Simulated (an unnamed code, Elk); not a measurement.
# Do two all-electron codes agree on LuAu?

```
Lu Au
1.0
     3.49665    0.00000    0.00000
     0.00000    3.49665    0.00000
     0.00000    0.00000    3.49665
Lu Au
1 1
Direct
  0.50000 0.50000 0.50000
  0.00000 0.00000 0.00000
```

Atom numbers follow the list: Lu1, Au2.

Structure from Materials Project entry mp-11249 (possibly hypothetical), not relaxed further.

Spin–orbit coupling is left out, though it moves levels of the heavy atoms by tenths of an eV or more.

Levels of theory: DFT, PBE, all-electron LAPW, scalar-relativistic (unnamed code); DFT, PBE, all-electron APW+lo, Dirac cores, scalar-relativistic bands (Elk 11.2.3 with local patches).

For LAPW: a Γ-centred 12×12×12 k mesh, Fermi–Dirac smearing of 0.05 eV, basis error target 0.5 meV/atom, no spin polarisation. Elk uses a Γ-centred 9×9×9 k mesh, Fermi–Dirac smearing of 0.0272 eV, R·Kmax = 8 on the mean sphere radius, lmax = 10.

Levels are in eV from the Fermi level of each run, named by the unnamed code's filling and matched by band index.

Q: Give the gap or its absence and band levels at some symmetry points as each program finds them.

A: Gap: none: bands cross the Fermi level, a metal.
```json
{"quantity": "third level below zero at R (0.500, 0.500, 0.500)", "unnamed code": "-1.719", "Elk": "-1.704", "difference": "+0.015"}
{"quantity": "lowest empty level at R (0.500, 0.500, 0.500)", "unnamed code": "0.442", "Elk": "0.444", "difference": "+0.002"}
{"quantity": "third empty level at R (0.500, 0.500, 0.500)", "unnamed code": "6.363", "Elk": "6.432", "difference": "+0.069"}
{"quantity": "third level below zero at Γ (0.000, 0.000, 0.000)", "unnamed code": "-4.558", "Elk": "-4.535", "difference": "+0.023"}
{"quantity": "lowest empty level at Γ (0.000, 0.000, 0.000)", "unnamed code": "1.244", "Elk": "1.263", "difference": "+0.019"}
{"quantity": "third empty level at Γ (0.000, 0.000, 0.000)", "unnamed code": "5.231", "Elk": "5.287", "difference": "+0.056"}
{"quantity": "third level below zero at X (0.000, 0.500, 0.000)", "unnamed code": "-4.223", "Elk": "-4.187", "difference": "+0.036"}
{"quantity": "highest filled level at X (0.000, 0.500, 0.000)", "unnamed code": "-2.991", "Elk": "-2.966", "difference": "+0.025"}
{"quantity": "lowest empty level at X (0.000, 0.500, 0.000)", "unnamed code": "0.207", "Elk": "0.225", "difference": "+0.018"}
{"quantity": "third empty level at X (0.000, 0.500, 0.000)", "unnamed code": "1.702", "Elk": "1.727", "difference": "+0.025"}
```

Q: How closely do the listed levels (all under 8 eV) agree, and where least?

A: On average within 29 meV; the largest difference is 69 meV, for the third empty level at R (0.500, 0.500, 0.500). Mesh, smearing or basis can differ between the runs, so the differences give a measure of numerical error and don't rank the programs.

Wall time with 2 atoms in the input: unnamed code, 70 s, on one thread (processor not recorded). The unnamed code was a development build.
